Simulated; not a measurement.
Space group P6_3/mmc (No. 194). a = 3.154 Å, b = 3.154 Å, c = 12.136 Å, α = 90.00°, β = 90.00°, γ = 120.00°
| atom | site | symmetry | x | y | z |
| --- | --- | --- | --- | --- | --- |
| W | 2d | -6m2 | 0.3333 | 0.6667 | 0.7500 |
| S | 4f | 3m. | 0.3333 | 0.6667 | 0.1202 |

Equation of state of this WS2 structure (not necessarily the ground state), with shape and atoms relaxed at each volume where symmetry leaves them free. Theory: DFT PBE+D3(BJ), scalar-relativistic, plane waves, PAW.

Settings: cutoff 420 eV, Γ-centred mesh 12×12×4 on the computed 6-atom cell, Gaussian smearing of 0.02 eV; no spin polarisation.

```csv
V (Å³/atom),E − E(largest V) (meV/atom),P (GPa),gap on mesh (eV)
15.335,45.93,11.79,0.36
15.858,14.64,7.60,0.51
16.381,-4.56,4.31,0.64
16.904,-14.38,1.83,0.77
17.427,-17.21,0.00,0.89
17.949,-15.10,-1.30,1.01
18.472,-9.78,-1.98,1.13
19.169,0.00,-2.44,1.28
```

Task: Fit a third-order Birch–Murnaghan equation to E(V).

Result: V0 = 17.44 Å³/atom, B0 = 48 GPa, B0' = 11.2. B0' is unusual or poorly fixed by this range.

Spin-orbit coupling is left out, which matters for the bands of heavy elements.

Wall-clock times with 6 atoms in the input, where recorded: PBE+D3(BJ) cell relaxation, 29 s; PBE+D3(BJ) fixed-volume relaxation (7 runs), 39 to 55 s each. They ran on one thread of Arm Neoverse V2. The times give a sense of scale, and aren't a controlled comparison. The hosts were shared, so the times are rough. The program was a development build.
